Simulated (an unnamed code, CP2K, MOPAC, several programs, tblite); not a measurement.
## What each method gives for K2PtH4 (I4/mmm)

A 7-atom cell of K2PtH4 (I4/mmm) from a materials database, relaxed with r2SCAN in the unnamed code, was computed with several methods. The symmetry is I4/mmm (No. 139, tetragonal); conventional cell a = 5.746 Å, c = 7.704 Å, 18.17 Å³ an atom. K is surrounded by 8 H at 2.83 Å; H is surrounded by 1 Pt at 1.65 Å and 4 K at 2.83 Å; Pt is surrounded by 4 H at 1.65 Å. Calculated for a static, non-magnetic cell.

```cif
data_structure
_symmetry_space_group_name_H-M 'P 1'
_symmetry_Int_Tables_number 1
_cell_length_a 5.5988
_cell_length_b 5.5988
_cell_length_c 5.5988
_cell_angle_alpha 118.250
_cell_angle_beta 118.250
_cell_angle_gamma 93.059
_cell_volume 127.18
loop_
_atom_site_label
_atom_site_type_symbol
_atom_site_fract_x
_atom_site_fract_y
_atom_site_fract_z
_atom_site_occupancy
K1 K 0.25000 0.75000 0.50000 1
K2 K 0.75000 0.25000 0.50000 1
H1 H 0.20285 0.79715 0.00000 1
H2 H 0.20285 0.20285 0.40570 1
H3 H 0.79715 0.20285 0.00000 1
H4 H 0.79715 0.79715 0.59430 1
Pt1 Pt 0.00000 0.00000 0.00000 1
```

Gaps and times are for a single point on this cell; volume and bulk modulus come from each method's own relaxation or energy curve at fixed shape, which is too stiff where a cell has free coordinates or axes. Times are rough, from shared hosts (Arm Neoverse V1), and each method has its own mesh and cell size. A dagger marks a closed or tiny gap in a crystal that DFT finds insulating: a failure of the method or a wrong SCF state. A double dagger marks a value from a curve with shape and coordinates held. GFN1-xTB (tblite): levels, charges or heat of formation failed a check of plausibility, so no values are given. PM6 (MOPAC), PM7 (MOPAC), GFN1-xTB (tblite), GFN2-xTB (tblite) treat a cluster of cells at its zone centre, which samples few k points: where these miss a band edge, the gap comes out too large for that reason alone. Gaps from k meshes are read at a limited set of points (mesh, symmetry points, PBE's band edges), so each method's own least gap may be somewhat smaller. xTB and the PM methods were fitted mostly to molecules, and can miss a solid's gap by electronvolts. Minimal bases can be far off for gaps. d marks a direct gap, i an indirect one (no mark: not told apart), a dash a value that wasn't computed or didn't pass its checks.

```json
{"method": "light PBE (260 eV, its own mesh)", "kind": "light plane-wave", "gap (eV)": "2.69 i", "own volume (Å³/atom)": "18.76‡", "bulk modulus (GPa)": "35‡", "atoms computed": "7", "processor time": "1.4 s"}
{"method": "GFN1-xTB (tblite)", "kind": "tight binding", "gap (eV)": "–", "own volume (Å³/atom)": "–", "bulk modulus (GPa)": "–", "atoms computed": "112", "processor time": "–"}
{"method": "PBE", "kind": "semilocal", "gap (eV)": "2.67 i", "own volume (Å³/atom)": "18.93", "bulk modulus (GPa)": "36‡", "atoms computed": "7", "processor time": "6.5 s"}
{"method": "GFN2-xTB (tblite)", "kind": "tight binding", "gap (eV)": "0.00†", "own volume (Å³/atom)": "–", "bulk modulus (GPa)": "–", "atoms computed": "112", "processor time": "–"}
{"method": "PM6 (MOPAC)", "kind": "semi-empirical", "gap (eV)": "7.67", "own volume (Å³/atom)": "–", "bulk modulus (GPa)": "–", "atoms computed": "112", "processor time": "–"}
{"method": "PM7 (MOPAC)", "kind": "semi-empirical", "gap (eV)": "6.84", "own volume (Å³/atom)": "–", "bulk modulus (GPa)": "–", "atoms computed": "112", "processor time": "–"}
{"method": "r2SCAN", "kind": "semilocal", "gap (eV)": "3.02 i", "own volume (Å³/atom)": "18.17", "bulk modulus (GPa)": "39‡", "atoms computed": "7", "processor time": "16 s"}
{"method": "PBE/SZV (CP2K)", "kind": "small basis", "gap (eV)": "0.68 i", "own volume (Å³/atom)": "18.29‡", "bulk modulus (GPa)": "44‡", "atoms computed": "7", "processor time": "–"}
{"method": "PBE/DZVP (CP2K)", "kind": "small basis", "gap (eV)": "2.54 i", "own volume (Å³/atom)": "18.51‡", "bulk modulus (GPa)": "39‡", "atoms computed": "7", "processor time": "–"}
```

Against r2SCAN (3.02 eV) and with closed or daggered gaps left aside, the nearest gap at the points sampled is that of light PBE (260 eV, its own mesh) (-0.34 eV) and the farthest that of PM6 (MOPAC) (+4.65 eV). r2SCAN is only a yardstick of convenience: semilocal gaps usually lie below measured ones, which GLLB-SC and hybrids aim to mend.

Volumes against r2SCAN's: PBE +4.2 %.

Runs without a result: GLLB-SC (GPAW) (single point).

No spin-orbit coupling is included; it can move band edges with weight on the heavy atoms by tenths of an eV.
